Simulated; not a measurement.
Runs of the program on Ti2Cd. Symmetry: I4/mmm, No. 139, tetragonal system. The conventional cell has a = 2.865 Å, b = 2.865 Å, c = 13.420 Å, α = 90.00°, β = 90.00°, γ = 90.00°. Cd (site symmetry 4/mmm) has 4 Cd at 2.87 Å and 8 Ti at 3.11 Å as nearest neighbours. Ti (site symmetry 4mm) is surrounded by 8 Ti at 2.84 to 2.87 Å and 4 Cd at 3.11 Å.

```tsv
task	level	cell	cutoff (eV)	points for each segment of the path	gap on the mesh (eV)	pressure (GPa)	relaxed volume (Å³/atom)
band structure	r2SCAN	as given	500	14	none	-1.4	-
relaxation of cell and atoms	LDA	relaxed	420	-	none	0.0	16.93
relaxation of cell and atoms	r2SCAN	relaxed	500	-	none	0.0	(a)
relaxation of cell and atoms	PBEsol	relaxed	420	-	none	0.0	17.61
relaxation of cell and atoms	BLYP	relaxed	420	-	none	0.0	(b)
```

Alike in all rows: potentials or basis built-in PAW; no spin polarisation; k mesh 13 × 13 × 13; smearing fermi-dirac 0.05 eV.

Question: Estimate the missing entries.

Answer: (a) 18.17; (b) 19.29.

Caveats: the PAW data sets come from PBE, with cores solved anew for the run's functional, which leaves a small shift of forces and pressure; the plane-wave basis is chosen anew once the cell has moved, so the energies of steps on either side of that aren't comparable (some runs); the potentials were made for another functional, which shifts forces and pressure (some runs).

A k mesh can miss the band edges, and the runs leave out spin-orbit coupling on Cd.

A gap of «none» marks a metal or a gap under the smearing width.

Not every run made on this cell is shown here.

Wall time of the runs with 3 atoms in the input: BLYP cell relaxation, 40 s; PBEsol cell relaxation, 40 s; LDA cell relaxation, 51 s; r2SCAN band structure, 61 s; r2SCAN cell relaxation, 97 s. They ran on 2 threads of AMD EPYC 7571 or Arm Neoverse V2. Launch command: `dft run input.yaml --threads 2 --pin off --max-ram 5632MiB --backend cpu --events-out ev --progress --plain --runs-dir out`. Each time covers all that its run computed. The hosts were shared, and the program was a development build.
